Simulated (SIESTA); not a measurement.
# VH2 in SIESTA: convergence with Tolerance

Input of the first run (Tolerance 0.1); the others differ in this setting and in those tied to it:

File VH2.fdf:

```
SystemName                      VH2
SystemLabel                     VH2
NumberOfSpecies                 2
NumberOfAtoms                   3
%block ChemicalSpeciesLabel
  1  23 V
  2   1 H
%endblock ChemicalSpeciesLabel

LatticeConstant                 1.0 Ang
%block LatticeVectors
     0.0000000000     2.1355000000     2.1355000000
     2.1355000000     0.0000000000     2.1355000000
     2.1355000000     2.1355000000     0.0000000000
%endblock LatticeVectors
AtomicCoordinatesFormat         Fractional
%block AtomicCoordinatesAndAtomicSpecies
    -0.0090260000    -0.0131640000     0.0204870000  1  V
     0.7468070000     0.7383480000     0.7505970000  2  H
     0.2331700000     0.2625400000     0.2554210000  2  H
%endblock AtomicCoordinatesAndAtomicSpecies

%block kgrid.MonkhorstPack
    6   0   0  0.0
    0   6   0  0.0
    0   0   6  0.0
%endblock kgrid.MonkhorstPack
XC.Functional                   GGA
XC.Authors                      PBE
PAO.BasisSize                   DZP
PAO.EnergyShift                 0.002 Ry
Mesh.Cutoff                     800 Ry
Spin                            polarized
%block DM.InitSpin
    1   2.000
    2   0.000
    3   0.000
%endblock DM.InitSpin
OccupationFunction              FD
ElectronicTemperature           0.05 eV
MaxSCFIterations                200
SCF.MustConverge                false
SCF.Mixer.Method                Pulay
SCF.Mixer.Weight                0.1
SCF.Mixer.History               10
SCF.DM.Tolerance                1.0e-01
SCF.H.Tolerance                 1.0e+00 eV
WriteForces                     true
Charge.Mulliken                 end
```

Potentials or basis: PseudoDojo 0.4 standard (PBE files), DZP (energy shift 0.002 Ry).

Run with:

```console
$ siesta < VH2.fdf > VH2.out 2>&1
```

The cell isn't the ideal one: atoms moved at random, drawn with an rms of 0.05 Å.

Hardware: 1 thread of Arm Neoverse V1 (shared host).

Problem. The values tried are 0.1, 0.01, 0.001, 0.0001, 1e-05, 1e-06, loosest first. From which on does the largest site moment stay within 0.02 μB of the tightest run that finished?

Solution. From 0.001 on.

| Tolerance | energy less the tightest run, at zero smearing (meV/atom) | pressure (GPa) | largest force (eV/Å) | largest site moment (μB) | SCF cycles | CPU time (s) | peak memory (GiB) |
| --- | --- | --- | --- | --- | --- | --- | --- |
| 0.1 | 15.60 | -6.34 | 0.453 | 0.47 | 8 | 100 | 0.32 |
| 0.01 | 0.09 | -7.34 | 0.449 | 0.02 | 59 | 510 | 0.32 |
| 0.001 | 0.00 | -7.35 | 0.449 | 0.00 | 67 | 580 | 0.32 |
| 0.0001 | 0.00 | -7.35 | 0.449 | 0.00 | 71 | 610 | 0.32 |
| 1e-05 | 0.00 | -7.35 | 0.449 | 0.00 | 75 | 640 | 0.32 |
| 1e-06 | 0.00 | -7.35 | 0.449 | 0.00 | 81 | 690 | 0.32 |

Against the tightest run, the energy stays within 1 meV/atom from 0.01 on; the pressure stays within 0.1 GPa from 0.01 on; the largest force stays within 0.005 eV/Å from 0.1 on. The tightest run that finished is the yardstick and may itself not be fully converged.

Caveat, for the tightest run too: the k mesh is coarse (spacing up to 0.42 Å⁻¹), so the values aren't converged; semicore shells carry a single zeta, which can move pressures by several GPa and volumes by a few percent; the basis of atomic orbitals isn't converged, which shifts pressures, moduli and gaps.
